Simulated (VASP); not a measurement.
YSb:

```
CELL_PARAMETERS angstrom
0.00000 3.09500 3.09500
3.09500 0.00000 3.09500
3.09500 3.09500 0.00000
ATOMIC_POSITIONS crystal
Sb 0.00000 0.00000 0.00000
Y 0.50000 0.50000 0.50000
```

* Program: VASP 6.6.1
* Task: relaxation of cell and atoms
* Functional: PBEsol
* Potentials or basis: VASP PAW PBE potentials, release 64 (Sb, Y_sv)
* Cutoff: 600 eV
* k mesh: 8 × 8 × 8
* Occupations: fermi-dirac, width 0.05 eV
* Spin: no spin polarisation

At the start: pressure -2.1 GPa; volume 29.65 Å³/atom.

Where does the relaxation end?

Over 3 steps the energy falls by 6.6 meV/atom and the volume is 28.66 Å³/atom (-3.3 %); space group Fm-3m (No. 225, to 0.05 Å).

Step by step:
```csv
step,energy change (eV),largest force (eV/Å),pressure (GPa),volume (Å³)
1,0.0000,0.0000,-2.07,59.29
2,-0.0074,0.0000,1.49,56.07
3,-0.0131,0.0000,0.00,57.32
```

Final structure:
```
Sb Y
1.0
     0.00000    3.06025    3.06025
     3.06025    0.00000    3.06025
     3.06025    3.06025    0.00000
Sb Y
1 1
Cartesian
  0.0000 0.0000 0.0000
  3.0602 3.0602 3.0602
```

Caveat: the PAW data sets were made with another functional, which shifts forces and pressure a little.

The PBEsol cell relaxation behind this (2 atoms in its input) took 83 s (wall time) on one MPI rank of Intel Xeon Platinum 8259CL (Skylake/Cascade Lake). Command: `mpirun -np 1 vasp_std > vasp.out`. The host was shared, so the time is rough.
